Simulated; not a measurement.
Input, command and steps of a relaxation.

```yaml
crystal:
  lattice:
    - [5.0217471244, 0.0, 0.0]
    - [-2.5108735622, 4.3489605811, 0.0]
    - [0.0, 0.0, 5.5131310859]
  atoms:
    - { symbol: Si, position: [0.5256360258, 0.5256360258, 0.0] }
    - { symbol: Si, position: [0.0, 0.4743639742, 0.6666666667] }
    - { symbol: Si, position: [0.4743639742, 0.0, 0.3333333333] }
    - { symbol: O, position: [0.2596508534, 0.4153594022, 0.7921984667] }
    - { symbol: O, position: [0.5846405978, 0.8442914511, 0.1255318] }
    - { symbol: O, position: [0.1557085489, 0.7403491466, 0.4588651334] }
    - { symbol: O, position: [0.4153594022, 0.2596508534, 0.2078015333] }
    - { symbol: O, position: [0.7403491466, 0.1557085489, 0.5411348666] }
    - { symbol: O, position: [0.8442914511, 0.5846405978, 0.8744682] }
basis:
  ecutwfc: 500
kpoints:
  mp_grid: { grid: [6, 6, 4] }
hamiltonian:
  xc: r2scan
scf:
  occupations: { method: gaussian, width: 0.02 }
output:
  forces: true
  stress: true
  eigenvalues: true
relax:
  adjacent_minimum: "off"
  f_tol: 0.01
  max_steps: 30
  cell: { stress_tol: 0.1, fix: [volume] }
```

```bash
dft run input.yaml --threads 2 --pin off --max-ram 5120MiB --backend cpu --events-out ev --progress --plain --runs-dir out
```

These are results of DFT r2SCAN, scalar-relativistic, plane waves, PAW, not measurements.

The volume is held at 1.06 times that of the relaxed cell.

Of 7 frames 6 are shown, positions in Å and forces in eV/Å; the SCF threshold varies from step to step. Steps run on the plane waves of an earlier cell, with a Pulay correction in the pressure. The basis is chosen afresh for the last frame, the zero of the energies, and at times for earlier ones too; energy and pressure step there, also at an unchanged geometry.

```xyz
9
Lattice="5.0217 0.0000 0.0000 -2.5109 4.3490 0.0000 0.0000 0.0000 5.5131" Properties=species:S:1:pos:R:3:forces:R:3 pbc="T T T" step=1 free_energy_over_end_meV_per_atom=5.30 pressure_GPa=-6.26
Si    1.3198    2.2860    0.0000   -0.0071   -0.0123    0.0000
Si   -1.1911    2.0630    3.6754   -0.0071    0.0123    0.0000
Si    2.3821    0.0000    1.8377    0.0142    0.0000    0.0000
O     0.2610    1.8064    4.3675   -0.1350    0.2191    0.1325
O     0.8160    3.6718    0.6921   -0.1222   -0.2265    0.1325
O    -1.0770    3.2197    2.5298    0.2572    0.0074    0.1325
O     1.4339    1.1292    1.1456    0.2572   -0.0074   -0.1325
O     3.3269    0.6772    2.9833   -0.1222    0.2265   -0.1325
O     2.7719    2.5426    4.8211   -0.1350   -0.2191   -0.1325
9
Lattice="5.0224 0.0000 0.0000 -2.5112 4.3495 0.0000 0.0000 0.0000 5.5117" Properties=species:S:1:pos:R:3:forces:R:3 pbc="T T T" step=2 free_energy_over_end_meV_per_atom=3.83 pressure_GPa=-5.60
Si    1.3169    2.2809    0.0000    0.0011    0.0020    0.0000
Si   -1.1943    2.0686    3.6745    0.0011   -0.0020    0.0000
Si    2.3886    0.0000    1.8372   -0.0023    0.0000    0.0000
O     0.2531    1.8105    4.3702   -0.0959    0.1655    0.1366
O     0.8167    3.6635    0.6958   -0.0953   -0.1658    0.1366
O    -1.0698    3.2250    2.5330    0.1913    0.0003    0.1366
O     1.4414    1.1245    1.1415    0.1913   -0.0003   -0.1366
O     3.3279    0.6860    2.9787   -0.0953    0.1658   -0.1366
O     2.7643    2.5390    4.8159   -0.0959   -0.1655   -0.1366
9
Lattice="5.0303 0.0000 0.0000 -2.5152 4.3564 0.0000 0.0000 0.0000 5.4944" Properties=species:S:1:pos:R:3:forces:R:3 pbc="T T T" step=3 free_energy_over_end_meV_per_atom=3.32 pressure_GPa=-2.48
Si    1.3082    2.2658    0.0000    0.3191    0.5527    0.0000
Si   -1.2070    2.0906    3.6629    0.3191   -0.5527    0.0000
Si    2.4140    0.0000    1.8315   -0.6383    0.0000    0.0000
O     0.2290    1.8314    4.3866   -0.5121   -0.1272   -0.3506
O     0.8147    3.6390    0.7237    0.3662   -0.3799   -0.3506
O    -1.0437    3.2424    2.5551    0.1459    0.5070   -0.3506
O     1.4715    1.1140    1.1078    0.1459   -0.5070    0.3506
O     3.3298    0.7174    2.9392    0.3662    0.3799    0.3506
O     2.7442    2.5250    4.7707   -0.5121    0.1272    0.3506
9
Lattice="5.0258 0.0000 0.0000 -2.5129 4.3524 0.0000 0.0000 0.0000 5.5043" Properties=species:S:1:pos:R:3:forces:R:3 pbc="T T T" step=4 free_energy_over_end_meV_per_atom=1.91 pressure_GPa=-1.38
Si    1.3045    2.2594    0.0000   -0.1103   -0.1911    0.0000
Si   -1.2084    2.0930    3.6696   -0.1103    0.1911    0.0000
Si    2.4168    0.0000    1.8348    0.2207    0.0000    0.0000
O     0.2026    1.8343    4.3957    0.2685   -0.1580    0.2374
O     0.8230    3.6107    0.7261    0.0026    0.3115    0.2374
O    -1.0256    3.2599    2.5609   -0.2711   -0.1536    0.2374
O     1.4873    1.0926    1.1087   -0.2711    0.1536   -0.2374
O     3.3359    0.7418    2.9435    0.0026   -0.3115   -0.2374
O     2.7154    2.5181    4.7782    0.2685    0.1580   -0.2374
9
Lattice="5.0242 0.0000 0.0000 -2.5121 4.3511 0.0000 0.0000 0.0000 5.5077" Properties=species:S:1:pos:R:3:forces:R:3 pbc="T T T" step=5 free_energy_over_end_meV_per_atom=0.05 pressure_GPa=-2.03
Si    1.3061    2.2622    0.0000    0.0045    0.0079    0.0000
Si   -1.2060    2.0889    3.6718    0.0045   -0.0079    0.0000
Si    2.4120    0.0000    1.8359   -0.0091    0.0000    0.0000
O     0.2047    1.8188    4.4102   -0.0146   -0.0236   -0.0016
O     0.8347    3.6190    0.7384    0.0277   -0.0009   -0.0016
O    -1.0394    3.2644    2.5743   -0.0131    0.0244   -0.0016
O     1.4727    1.0867    1.0974   -0.0131   -0.0244    0.0016
O     3.3468    0.7321    2.9333    0.0277    0.0009    0.0016
O     2.7168    2.5324    4.7692   -0.0146    0.0236    0.0016
9
Lattice="5.0253 0.0000 0.0000 -2.5126 4.3520 0.0000 0.0000 0.0000 5.5054" Properties=species:S:1:pos:R:3:forces:R:3 pbc="T T T" step=7 free_energy_over_end_meV_per_atom=0.00 pressure_GPa=-1.89
Si    1.3051    2.2605    0.0000   -0.0001   -0.0002    0.0000
Si   -1.2076    2.0916    3.6702   -0.0001    0.0002    0.0000
Si    2.4151    0.0000    1.8351    0.0002    0.0000    0.0000
O     0.1991    1.8162    4.4131   -0.0007   -0.0006    0.0003
O     0.8402    3.6164    0.7429    0.0009   -0.0003    0.0003
O    -1.0393    3.2715    2.5780   -0.0002    0.0009    0.0003
O     1.4733    1.0806    1.0922   -0.0002   -0.0009   -0.0003
O     3.3528    0.7357    2.9274    0.0009    0.0003   -0.0003
O     2.7118    2.5358    4.7625   -0.0007    0.0006   -0.0003
```

The run took 78 s on 2 threads of Arm Neoverse V1, with other jobs on the host, peak memory 0.65 GiB.